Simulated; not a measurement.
# How much do the gradients of Ba₂MgB₆O₁₂ depend on the method?

Cell: a Materials Project structure (computed, not necessarily an observed phase), taken as it stands.

```cif
data_Ba2MgB6O12
_symmetry_space_group_name_H-M 'R-3:H'
_symmetry_Int_Tables_number 148
_cell_length_a 7.1494
_cell_length_b 7.1494
_cell_length_c 17.0625
_cell_angle_alpha 90.000
_cell_angle_beta 90.000
_cell_angle_gamma 120.000
loop_
_atom_site_label
_atom_site_type_symbol
_atom_site_symmetry_multiplicity
_atom_site_Wyckoff_symbol
_atom_site_fract_x
_atom_site_fract_y
_atom_site_fract_z
Ba Ba 6 c 0.0000 0.0000 0.7910
Mg Mg 3 a 0.0000 0.0000 0.0000
B B 18 f 0.2239 0.1673 0.4115
O10 O 18 f 0.6737 0.1020 0.4125
O16 O 18 f 0.0539 0.2151 0.4116
```

One atom of each set is listed; the run and its k-mesh use a cell of 21 atoms with edges of 7.03, 7.03, 7.03 Å.

First run. The numbers come from a DFT calculation (PBE, plane waves and PAW, scalar-relativistic, 420 eV cutoff, Γ-centred 4×4×4 k-points, Fermi–Dirac smearing 0.02 eV).

```csv
site,V_zz (10²¹ V/m²),η
Ba,4.90,0.00
Mg,-0.69,0.00
B,2.42,0.68
O10,-6.27,0.34
O16,7.89,0.44
```

Second run. The same atoms and settings, except that spin–orbit coupling is included (fully relativistic PAW files).

Question: What does the second run give?

Answer: 

| site | V_zz | η | change of V_zz |
| --- | --- | --- | --- |
| Ba | 4.90 | 0.00 | 0.00 |
| Mg | -0.69 | 0.00 | 0.00 |
| B | 2.42 | 0.68 | 0.00 |
| O10 | -6.27 | 0.34 | 0.00 |
| O16 | 7.89 | 0.44 | 0.00 |

No V_zz moves by more than 0.01.

Timing: of two timed runs behind this (inputs of 21 atoms), the shorter took 35 s of wall time and the longer 6.2 min, on one thread of Arm Neoverse V1. Launch command: `dft run input.yaml --threads 1 --pin off --max-ram 2560MiB --backend cpu --events-out ev --progress --plain --runs-dir out`. The hosts were shared, and the program was a development build.
